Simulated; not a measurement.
Crystal: TePt.

```
CELL_PARAMETERS angstrom
1.98157 1.14406 6.66103
-1.98157 1.14406 6.66103
0.00000 -2.28812 6.66103
ATOMIC_POSITIONS crystal
Pt 0.12967 0.12967 0.12967
Pt 0.87033 0.87033 0.87033
Te 0.40200 0.40200 0.40200
Te 0.59800 0.59800 0.59800
```

| Property | Result |
| --- | --- |
| Program | unnamed code |
| Task | relaxation of cell and atoms |
| Functional | BLYP |
| Potentials or basis | built-in PAW |
| Cutoff | 420 eV (not typed: the program's choice for these potentials) |
| k mesh | 8 × 8 × 8 |
| Occupations | fermi-dirac, width 0.05 eV |
| Spin | no spin polarisation |

At the start: volume 22.65 Å³/atom.

How do energy, volume and symmetry change on relaxing?

It ends after 11 steps and the volume is 27.12 Å³/atom (+19.7 %); space group R-3m (No. 166, to 0.05 Å).

Step by step:
```tsv
step	energy change (eV)	largest force (eV/Å)	volume (Å³)
1	0.0000	0.8247	90.60
2	-0.2690	0.7515	103.72
3	-0.3663	0.2573	106.81
4	-0.4096	0.0370	105.99
5	-0.4100	0.0072	106.31
6	-0.4100	0.0007	106.51
7	-0.4176	0.0019	106.51
8	-0.4188	0.0023	107.42
9	-0.4191	0.0020	108.25
10	-0.4191	0.0032	108.46
11	-0.4195	0.0032	108.46
```

Final structure:
```
Pt Te
1.0
     2.03644    1.17574    7.55010
    -2.03644    1.17574    7.55010
     0.00000   -2.35147    7.55010
Pt Te
2 2
Direct
  0.13220 0.13220 0.13220
  0.86780 0.86780 0.86780
  0.40966 0.40966 0.40966
  0.59034 0.59034 0.59034
```

Caveat: the volume moved by over 15 %; the plane-wave basis is chosen anew once the cell has moved, so the energies of steps on either side of that aren't comparable; the volume moved by +20 % from the deposited cell, more than functionals usually miss; the PAW data sets come from PBE, with cores solved anew for the run's functional, which leaves a small shift of forces and pressure.

The BLYP cell relaxation behind this (4 atoms in its input) took 48 s of wall time on 2 threads of Intel Xeon Platinum 8488C (Sapphire Rapids), with a peak memory of 0.6 GiB. Command: `dft run input.yaml --threads 2 --pin off --max-ram 5632MiB --backend cpu --events-out ev --progress --plain --runs-dir out`. The host was shared, and the program was a development build.
